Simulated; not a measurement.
# All-electron card of CuCl

```
Cu Cl
1.0
     0.00000    2.55590    2.55590
     2.55590    0.00000    2.55590
     2.55590    2.55590    0.00000
Cu Cl
1 1
Direct
  0.00000 0.00000 0.00000
  0.50000 0.50000 0.50000
```

Atom numbers follow the list: Cu1, Cl2.

The cell is the one relaxed in the Materials Project (mp-571386), not relaxed further here; entries there can be hypothetical.

All numbers are computed: DFT, r2SCAN, all-electron LAPW, scalar-relativistic; DFT, r2SCAN, PAW with the program's default frozen-core files, scalar-relativistic.

For LAPW: a Γ-centred 9×9×9 k mesh, Fermi–Dirac smearing of 0.02 eV, basis error target 0.5 meV/atom, no spin polarisation. PAW takes a cutoff of 500 eV at this cell (files made with PBE, cores remade for this functional). The runs share mesh, smearing and spin set-up. Values come from LAPW unless marked.

```
Pressure at this cell : -1.20 GPa
Volume per atom       : 16.70 Å³
```

(1) Löwdin charges (with 0.10 e of the cell spilling out of the atomic basis, so their sizes and signs hang on that basis): what does the calculation give?

(2) Bader charges (from the PAW run): what does the calculation give?

(3) Give the computed value. Band gap.

(4) Smallest direct gap on the path: what does the calculation give?

Results:

(1) Cu1 0.59, Cl2 -0.49 e.

(2) Cu1 +0.68, Cl2 -0.68 e.

(3) 0.85 eV, indirect from L (0.5, 0.5, 0.5) to Γ.

(4) 2.19 eV.

Time and hardware: of two timed runs behind this (inputs of 2 atoms), the shorter took 8 s of wall time and the longer 12 s, on one thread of Intel Xeon 6975P-C (Granite Rapids). Launch command: `dft run input.yaml --threads 1 --pin off --max-ram 2048MiB --backend cpu --events-out ev --progress --plain --runs-dir out`. The hosts were shared with other jobs. The program was a development build.
